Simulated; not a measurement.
# SiO2 (P4_2/mnm): notebook

Runs on SiO2. Level: PBE. Tasks: Born charges and dielectric tensor, phonons.

All numbers are computed with an electronic-structure code; they aren't measurements. Logs are shortened: lines on timing, memory, paths and dates and some standing lists are left out, and cuts for length are marked.

## Step 1: The crystal as given

It takes space group P4_2/mnm (No. 136, tetragonal). The conventional cell has a = 4.233 Å, b = 4.233 Å, c = 2.693 Å, α = 90.00°, β = 90.00°, γ = 90.00°. Si (site symmetry mmm) has 6 O at 1.78 to 1.84 Å as nearest neighbours. O (site symmetry m2m) has 3 Si at 1.78 to 1.84 Å as nearest neighbours.

The cell comes from a database or a generator and needn't be the stable form of this composition.

## Step 2: Born charges and dielectric tensor, PBE

File input.yaml:

```yaml
crystal:
  lattice:
    - [4.233169, 0.0, 0.0]
    - [0.0, 4.233169, 0.0]
    - [0.0, 0.0, 2.693495]
  atoms:
    - { symbol: Si, position: [0.0, 0.0, 0.0] }
    - { symbol: Si, position: [0.5, 0.5, 0.5] }
    - { symbol: O, position: [0.806839, 0.193161, 0.5] }
    - { symbol: O, position: [0.306839, 0.306839, 0.0] }
    - { symbol: O, position: [0.193161, 0.806839, 0.5] }
    - { symbol: O, position: [0.693161, 0.693161, 0.0] }
hamiltonian:
  xc: pbe
  pseudopotentials: { kind: paw }
kpoints:
  mp_grid: { grid: [6, 6, 8] }
scf:
  occupations: { method: fixed }
output:
  eigenvalues: true
dielectric:
  method: response
```

Potentials or basis: built-in PAW.

Started as:

```console
$ dft run input.yaml --threads 2 --pin off --max-ram 5632MiB --backend cpu --events-out ev --progress --plain --runs-dir out
```

Log:

```text
Warning: RAYON_NUM_THREADS=2 ignored (pool sized by the plan → 2); use --threads N
Engine: dft, x86_64-unknown-linux-gnu
Pseudopotentials: kind: paw
Pseudopotential: Si, paw, valence charge 4, recommended cutoff 420 eV (normal), Si.paw
Pseudopotential: O, paw, valence charge 6, recommended cutoff 420 eV (normal), O.paw
Functional definition: PBE
  parameter kappa = 0.804
  parameter beta = 0.06672455060314922
  exchange = pbe_x(kappa = kappa, mu = beta*pi^2/3)
  correlation = pbe_c(beta = beta)
Crystal: 6 atoms, lattice volume = 48.267 Å³
Basis set: ecut = 420 eV, 961 PW (Γ), exchange–correlation on 60×60×40 points (8 copies of the dense FFT grid, shifted against one another)
Bands: 22, of which v1, the nominal top of the filled ones, is band 16 counted from 1 (15 counted from 0)
Symmetry: 16 space group operations
k-points: 104 of 288 (irreducible under 2 space group operations, time reversal used)
Non-local potential: Si, projectors of the file, l = 0: 2, l = 1: 2, l = 2: 2
Non-local potential: O, projectors of the file, l = 0: 2, l = 1: 2, l = 2: 1
PAW form: soft (Blöchl's): semilocal exchange-correlation on the pseudo side does not see the compensation charge
PAW one-centre angular grid: Si, 110 points (default); XC on 64 Gauss nodes
PAW one-centre angular grid: O, 110 points (default); XC on 64 Gauss nodes
Initial density: superposition of atomic densities (neutral atoms: chi_scale 0, normalization atom), corrected by the library's trained network
Initial wavefunctions: pseudopotential atomic-orbital guess
Functional: x = pbe(κ = 0.804, μ = 0.2195149727645171), c = pbe(β = 0.06672455060314922)
SCF iter   1: F=—  HF=-3547.017560 eV  |F-HF|=—  |Δ(HF+E_count)|=         —  Δρ=2.84e-3  dr2=1.25e-3  ethr=1.77e-3  ⟨swp⟩=4.6  Hψ=10329  notcnv=0  defer=409
preconditioner: auto → none  [insulator: Δε(μ)=5.031 eV  Ē_g=18.320 eV  n_scr=10 (ndim 8)  ℏωp=30.2 eV  f_vac=0.000  ε∞_Penn≈3.7]
SCF iter   2: F=—  HF=-3547.018361 eV  |F-HF|=—  |Δ(HF+E_count)|=   8.01e-4  Δρ=1.43e-3  dr2=3.05e-4  ethr=3.91e-6  ⟨swp⟩=2.0  Hψ=4924  notcnv=0  defer=416
SCF iter   3: F=—  HF=-3547.018482 eV  |F-HF|=—  |Δ(HF+E_count)|=   1.21e-4  Δρ=6.02e-4  dr2=5.38e-5  ethr=9.54e-7  ⟨swp⟩=2.0  Hψ=3564  notcnv=0  defer=416
SCF iter   4: F=—  HF=-3547.018526 eV  |F-HF|=—  |Δ(HF+E_count)|=   4.37e-5  Δρ=8.98e-5  dr2=2.39e-6  ethr=1.68e-7  ⟨swp⟩=2.5  Hψ=4032  notcnv=0  defer=393
SCF iter   5: F=—  HF=-3547.018525 eV  |F-HF|=—  |Δ(HF+E_count)|=   2.05e-7  Δρ=2.68e-5  dr2=2.35e-7  ethr=7.47e-9  ⟨swp⟩=2.1  Hψ=3681  notcnv=0  defer=232
SCF iter   6: F=—  HF=-3547.018525 eV  |F-HF|=—  |Δ(HF+E_count)|=   5.29e-8  Δρ=7.27e-6  dr2=1.54e-8  ethr=7.35e-10  ⟨swp⟩=2.4  Hψ=3642  notcnv=0  defer=229
SCF iter   7: F=—  HF=-3547.018525 eV  |F-HF|=—  |Δ(HF+E_count)|=   2.71e-9  Δρ=1.87e-6  dr2=1.06e-9  ethr=4.81e-11  ⟨swp⟩=2.5  Hψ=3749  notcnv=0  defer=231
SCF iter   8: F=-3547.018525 eV  HF=-3547.018525 eV  |F-HF|=3.91e-11  |Δ(HF+E_count)|=  2.91e-10  Δρ=4.21e-7  dr2=5.17e-11  ethr=1.00e-12  ⟨swp⟩=7.5  Hψ=10761  notcnv=0
SCF 1 converged in 8 iterations: F = -3547.018525 eV  dr2 = 5.17e-11
DFPT response loops at Γ: preconditioner auto → none (the input reference at scf.mixing.eps_inf says where Resta's filter doesn't serve); β = 0.50; Broyden in place of MSR1
── the response to a field inside a basis, on 6×6×8 k-points: an SCF that follows is theirs, and a resumed run solves both again ──
Bands: 17, of which v1, the nominal top of the filled ones, is band 16 counted from 1 (15 counted from 0)
k-points: 24 of 288
Initial density: handed on by an earlier stage of this run
Initial wavefunctions: pseudopotential atomic-orbital guess (no wavefunctions were taken with the density)
Eigensolver: Dense (24 Hₖ)
SCF iter   1: F=—  HF=-3547.021683 eV  |F-HF|=—  |Δ(HF+E_count)|=         —  Δρ=7.27e-4  dr2=3.97e-5  ethr=1.00e-1
preconditioner: auto → none  [insulator: Δε(μ)=5.599 eV  Ē_g=15.707 eV  n_scr=10 (ndim 8)  ℏωp=30.2 eV  f_vac=0.000  ε∞_Penn≈4.7]
SCF iter   2: F=—  HF=-3547.021696 eV  |F-HF|=—  |Δ(HF+E_count)|=   1.35e-5  Δρ=3.20e-4  dr2=1.05e-5  ethr=1.24e-7
SCF iter   3: F=—  HF=-3547.021704 eV  |F-HF|=—  |Δ(HF+E_count)|=   7.08e-6  Δρ=1.25e-4  dr2=1.84e-6  ethr=3.29e-8
SCF iter   4: F=-3547.021704 eV  HF=-3547.021704 eV  |F-HF|=1.35e-8  |Δ(HF+E_count)|=   4.31e-7  Δρ=1.06e-5  dr2=1.66e-8  ethr=5.76e-9
SCF 1 converged in 4 iterations: F = -3547.021704 eV  dr2 = 1.66e-8
DFPT response loops at Γ: mixed as the last ones told, above
SCF converged after 8 iterations
Free energy (F): -3547.018525 eV
Harris-Foulkes:  -3547.018525 eV  (|F-HF|=3.91e-11)
Internal energy: -3547.018525 eV  (E = F + TS)
E sigma→0 (E₀):  -3547.018525 eV
Fermi energy:    10.006248 eV
--- Per-component energies (eV) ---
  E_band       = 53.206905
  E_kinetic    = 810.574976
  E_local      = -1244.055180  (includes V_loc(G=0)·N_el)
  E_nonlocal   = 235.651471
  E_hartree    = 440.696954
  E_xc         = -411.032714
  E_vxc        = -478.413096  (∫ρ·V_xc dr)
  E_paw        = -1661.184050  (= ΣΔE_a)
  E_vpaw       = -151.955683  (= ΣTr[D̂ρ^β])
  E_aug_tail   = 0.010304  (compensation charges beyond the density's cutoff)
  E_ewald      = -1717.680287
  E_smearing   = -0.000000  (= −TS)
  E_closure    = -0.000000  (closes the sum)
  Σ components = -3547.018525   (vs F -3547.018525, Δ=0.00e0)
--- Band table (eV; the first three rows and the last of 104) ---
  k-point 0: bands = ["-12.1877", "-8.7319", "-8.7319", "-8.5576", "-0.6028", "3.7933", "3.7933", "4.0794", "4.7921", "5.0644", "6.9867", "6.9867", "7.5108", "9.1563", "9.1563", "10.0062", "15.0378", "16.6100", "18.2994", "18.2994", "21.1013", "21.4982"]
  k-point 1: bands = ["-11.9876", "-8.6316", "-8.6316", "-8.5333", "-0.5282", "3.9643", "3.9643", "4.2468", "4.2995", "4.7764", "6.3156", "6.3156", "6.7799", "9.0142", "9.0142", "9.8329", "15.7857", "17.6460", "19.1621", "19.1621", "20.2806", "22.4134"]
  k-point 2: bands = ["-11.4144", "-8.5620", "-8.3742", "-8.3742", "-0.3661", "3.4177", "3.6671", "4.4382", "4.4382", "4.9385", "4.9545", "4.9545", "5.6478", "8.5611", "8.5611", "9.2772", "16.9997", "19.5140", "20.0199", "20.9644", "20.9644", "23.5275"]
  k-point 103: bands = ["-9.3159", "-9.3159", "-8.1708", "-8.1708", "-0.4879", "-0.4879", "2.1347", "2.1347", "5.5541", "5.5541", "5.6818", "5.6818", "8.2861", "8.2861", "8.5370", "8.5370", "16.8373", "16.8373", "20.7242", "20.7242", "21.6091", "21.6091"]
--- Dielectric response (ions clamped): 3 representative field directions + reference, inside a basis on a mesh of 288 k-points (Σ response iterations 15) ---
  ε∞ (high-frequency dielectric tensor):
        3.426416     0.000000     0.000000
        0.000000     3.426416     0.000000
        0.000000     0.000000     3.605942
  Born effective charges Z* (e; rows j = field, columns β = displacement):
    site 0:
         3.84217    0.41138   -0.00000
         0.41138    3.84217    0.00000
         0.00000    0.00000    4.10208
    site 1:
         3.84217   -0.41138    0.00000
        -0.41138    3.84217    0.00000
         0.00000    0.00000    4.10208
    site 2:
        -1.92109    0.60518   -0.00000
         0.60518   -1.92109    0.00000
        -0.00000   -0.00000   -2.05104
    site 3:
        -1.92109   -0.60518   -0.00000
        -0.60518   -1.92109   -0.00000
         0.00000   -0.00000   -2.05104
    site 4:
        -1.92109    0.60518   -0.00000
         0.60518   -1.92109    0.00000
        -0.00000   -0.00000   -2.05104
    site 5:
        -1.92109   -0.60518   -0.00000
        -0.60518   -1.92109   -0.00000
         0.00000   -0.00000   -2.05104
  Z* charge neutrality: 3.315e-3 e pre-enforcement
  solved inside a basis spanned on kpoints, on 6×6×8 k-points, its susceptibility summed on 8×8×12: ε∞ is read to err by 9.0e-3, Z* by 1.5e-2 e (field_mesh: kpoints solves on kpoints); Z* is corrected for what the basis lacks
```

Wall time 30 s (2 threads of AMD EPYC 7R13 (Zen 3), shared host); peak memory 0.73 GiB.

Results:

```yaml
Free_energy: -3547.0185 eV
Band_gap_on_the_k_mesh: 5.03 eV, direct
Electronic_dielectric_tensor_diagonal: 3.43, 3.43, 3.61
Born_charges_mean_of_the_diagonal: Si +3.93; O -1.96 e
```

Electronic dielectric tensor:
```
3.43 0.00 0.00
0.00 3.43 0.00
0.00 0.00 3.61
```

Born effective charge tensors (e):
atom 1, Si
```
3.84 0.41 0.00
0.41 3.84 0.00
0.00 0.00 4.10
```
atom 2, Si
```
 3.84 -0.41  0.00
-0.41  3.84  0.00
 0.00  0.00  4.10
```
atom 3, O
```
-1.92  0.61  0.00
 0.61 -1.92  0.00
 0.00  0.00 -2.05
```
atom 4, O
```
-1.92 -0.61  0.00
-0.61 -1.92  0.00
 0.00  0.00 -2.05
```
atom 5, O
```
-1.92  0.61  0.00
 0.61 -1.92  0.00
 0.00  0.00 -2.05
```
atom 6, O
```
-1.92 -0.61  0.00
-0.61 -1.92  0.00
 0.00  0.00 -2.05
```

A k mesh can miss the band edges.

[end of part 1 of 2]
